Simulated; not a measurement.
Input and command of a calculation (plane waves; scalar-relativistic PAW potentials unless the input names others):

```yaml
crystal:
  lattice:
    - [-1.7973300795, 1.7973300795, 6.2936921768]
    - [1.7973300795, -1.7973300795, 6.2936921768]
    - [1.7973300795, 1.7973300795, -6.2936921768]
  atoms:
    - { symbol: Ca, position: [0.3442962483, 0.3268318613, -0.0076641758] }
    - { symbol: Ca, position: [0.6711213741, 0.6536569871, -0.0076641758] }
    - { symbol: Zn, position: [-0.0051392075, 0.0065037172, 0.0051094506] }
    - { symbol: "N", position: [0.1409543375, 0.1525972622, 0.0051094506] }
    - { symbol: "N", position: [0.8487672475, 0.8604101722, 0.0051094506] }
basis:
  ecutwfc: 420
kpoints:
  mp_grid: { grid: [10, 10, 10] }
hamiltonian:
  xc: pbe
  dispersion: d3bjatm
scf:
  occupations: { method: gaussian, width: 0.05 }
  initial_density: { chi_scale: 0.1 }
output:
  forces: true
  eigenvalues: true
  stress: true
```

```bash
dft run input.yaml --threads 1 --pin off --max-ram 2560MiB --backend cpu --events-out ev --progress --plain --runs-dir out
```

Abridged log:
```
Pseudopotentials: kind: paw
Pseudopotential: Ca, paw, valence charge 10, recommended cutoff 420 eV (normal)
Pseudopotential: Zn, paw, valence charge 12, recommended cutoff 420 eV (normal)
Pseudopotential: N, paw, valence charge 5, recommended cutoff 420 eV (normal)
Functional definition: PBE
Crystal: 5 atoms, lattice volume = 81.324 Å³
Basis set: ecut = 420 eV, 1585 PW (Γ), FFT grids on a1+a3, a2+a3, a3, exchange–correlation on 50×50×96 points (8 copies of the dense FFT grid, shifted against one another)
Bands: 26, of which v1, the nominal top of the filled ones, is band 21 counted from 1 (20 counted from 0)
Symmetry: 1 space group operations
Space group: P1 (ITA 1), of the structure as read, at distance tolerance 4.3e-5 Å
k-points: 504 of 1000 (time reversal used)
Initial density: superposition of atomic densities (chi_scale 0.1, normalization cell, long waves kept (reshape's long-wave potential 0.02 eV rms))
Initial wavefunctions: pseudopotential atomic-orbital guess
Functional: x = pbe(κ = 0.804, μ = 0.21951497), c = pbe(β = 0.06672455)
SCF iter   1: F=—  HF=-7728.152651 eV  |F-HF|=—  |Δ(HF+E_count)|=         —  Δρ=6.99e-2  dr2=9.83e0  ethr=3.10e-3  ⟨swp⟩=8.6  Hψ=72648  notcnv=0
SCF iter   2: F=—  HF=-7726.125833 eV  |F-HF|=—  |Δ(HF+E_count)|=    2.03e0  Δρ=3.95e-2  dr2=1.56e0  ethr=3.10e-3  ⟨swp⟩=3.7  Hψ=31379  notcnv=0  defer=505
SCF iter   3: F=—  HF=-7725.633747 eV  |F-HF|=—  |Δ(HF+E_count)|=   4.92e-1  Δρ=1.86e-2  dr2=4.65e-1  ethr=3.10e-3  ⟨swp⟩=3.0  Hψ=25922  notcnv=0  defer=504
SCF iter   4: F=—  HF=-7725.531667 eV  |F-HF|=—  |Δ(HF+E_count)|=   1.02e-1  Δρ=7.05e-3  dr2=4.65e-2  ethr=1.11e-3  ⟨swp⟩=3.3  Hψ=26651  notcnv=0  defer=506
SCF iter   5: F=—  HF=-7725.534519 eV  |F-HF|=—  |Δ(HF+E_count)|=   2.85e-3  Δρ=2.57e-3  dr2=9.57e-3  ethr=1.11e-4  ⟨swp⟩=2.1  Hψ=22202  notcnv=0  defer=506
SCF iter   6: F=—  HF=-7725.534098 eV  |F-HF|=—  |Δ(HF+E_count)|=   4.21e-4  Δρ=7.66e-4  dr2=4.72e-4  ethr=2.28e-5  ⟨swp⟩=2.0  Hψ=18649  notcnv=0
automatic band count: iteration 6 solves 25 bands in place of 26: the levels show a gap, and the empty bands left out lie too high to hold charge; the band table lists the bands solved (type scf.n_extra_bands for more)
SCF iter   7: F=—  HF=-7725.534345 eV  |F-HF|=—  |Δ(HF+E_count)|=   2.47e-4  Δρ=2.65e-4  dr2=4.82e-5  ethr=1.12e-6  ⟨swp⟩=2.4  Hψ=20573  notcnv=0
SCF iter   8: F=—  HF=-7725.534461 eV  |F-HF|=—  |Δ(HF+E_count)|=   1.17e-4  Δρ=1.00e-4  dr2=7.20e-6  ethr=1.15e-7  ⟨swp⟩=2.0  Hψ=18550  notcnv=0
SCF iter   9: F=—  HF=-7725.534462 eV  |F-HF|=—  |Δ(HF+E_count)|=   7.04e-7  Δρ=1.84e-5  dr2=2.51e-7  ethr=1.71e-8  ⟨swp⟩=2.0  Hψ=18126  notcnv=0
SCF iter  10: F=-7725.534462 eV  HF=-7725.534462 eV  |F-HF|=3.43e-9  |Δ(HF+E_count)|=   2.59e-7  Δρ=6.48e-6  dr2=3.90e-8  ethr=2.38e-10  ⟨swp⟩=6.8  Hψ=63693  notcnv=0
SCF 1 converged in 10 iterations: F = -7725.534462 eV  dr2 = 3.90e-8
SCF converged after 10 iterations
Free energy (F): -7725.534462 eV
Harris-Foulkes:  -7725.534462 eV  (|F-HF|=3.43e-9)
Internal energy: -7725.534462 eV  (E = F + TS)
E sigma→0 (E₀):  -7725.534462 eV
Fermi energy:    8.472567 eV
  E_disp       = -1.301112  (pairwise vdW)
--- Forces (eV/Å), atoms counted from 1 ---
  atom   1  Ca     0.20929675    -0.08452290    -0.27826569
  atom   2  Ca     0.18662088    -0.07553981    -0.33416052
  atom   3  Zn    -0.12306624     0.04854494     0.31035997
  atom   4  N     -0.13651683     0.05573819     0.11485946
  atom   5  N     -0.13633260     0.05577858     0.18715769
--- Stress (GPa, compression-positive) ---
       -2.214539      -0.189105       0.023830
       -0.189105      -2.141932      -0.009594
        0.023830      -0.009594      -2.293900
  P = ⅓ Tr σ = -2.2168 GPa (-22.168 kbar)
```

Apart from outputs and empty bands, the input differs from a reference run on usual settings in hamiltonian.dispersion: not typed → "d3bjatm"; scf.initial_density.chi_scale: not typed → 0.1. The reference, at the same geometry (not necessarily relaxed), gave pressure 0.22 GPa, largest force 0.387 eV/Å, gap on the mesh 0.79 eV. This run converged in 10 SCF iterations (reference: 7) with an energy at zero smearing 260 meV/atom below the reference's (the Hamiltonian itself differs), pressure -2.22 GPa, largest force 0.390 eV/Å, gap on the mesh 0.79 eV.

Time: 110 s on 1 thread of Arm Neoverse V2, with other jobs on the host, peak memory 0.95 GiB.